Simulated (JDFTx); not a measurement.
Set up this calculation in JDFTx 1.7.0 (patched build), as the native input.

- Task: single point
- Functional: PBEsol
- Potentials or basis: PseudoDojo-SR-PBEsol-0.4.1-standard with smoothed tails
- Cutoff: 1143 eV
- Density cutoff: 9143 eV
- k mesh: 10 × 10 × 7
- Occupations: fermi-dirac, width 0.05 eV
- Spin: no spin polarisation
- Local potential set to -Z/r beyond: 6 bohr
- Bands: 18
- Density cutoff over wavefunction cutoff: 8
- Max SCF steps: 100
- SCF threshold on the energy: 1e-09 Ha
- Solver of the electrons: scf
- Further solve for the empty bands: yes

WN2:

```xyz
3
Lattice="2.9164 0.0000 0.0000 -1.4582 2.5257 0.0000 0.0000 0.0000 3.9011" Properties=species:S:1:pos:R:3 pbc="T T T"
W     1.4582    0.8419    1.9506
N     0.0000    0.0000    0.7090
N     0.0000    0.0000    3.1921
```

The cell comes from a database or a generator and needn't be the stable form of this composition.

These files were run (other wordings do the same):

WN2.in

```
lattice \
    5.5112194210    -2.7556097104     0.0000000000 \
    0.0000000000     4.7728560243     0.0000000000 \
    0.0000000000     0.0000000000     7.3720270821
coords-type Lattice
ion W      0.6666666667     0.3333333333     0.5000000000 1
ion N      0.0000000000     0.0000000000     0.1817509600 1
ion N      0.0000000000     0.0000000000     0.8182490400 1

ion-species pseudo/W.upf
ion-species pseudo/N.upf
elec-cutoff 42 336
elec-ex-corr gga-PBEsol
kpoint-folding 10 10 7
elec-smearing Fermi 0.0018374661
elec-n-bands 18
electronic-SCF nIterations 100 energyDiffThreshold 1e-09
electronic-minimize nIterations 30 energyDiffThreshold 1e-7
converge-empty-states yes
forces-output-coords Cartesian

dump-name run.$VAR
dump End Ecomponents EigStats BandEigs Kpoints Forces Stress
```

Potentials or basis: PseudoDojo-SR-PBEsol-0.4.1-standard with smoothed tails.

The run is started by

```console
$ jdftx -c 1 -i WN2.in -o WN2.out
```

It gave:

```json
{
  "Pressure": "-5.5 GPa",
  "Largest force": "0.138 eV/Å",
  "Band gap on the k mesh": "1.57 eV, direct",
  "Loewdin charges": "W +0.93; N -0.40 e"
}
```

Caveat: the empty levels aren't tightly converged; spin-orbit coupling is left out, which moves the levels of the heavy elements; an odd mesh through Γ misses points on the zone boundary, where band edges often lie.

Run time: 69 s on 1 thread of Intel(R) Xeon(R) 6975P-C (Granite Rapids), on a shared host, peak memory 0.19 GiB.
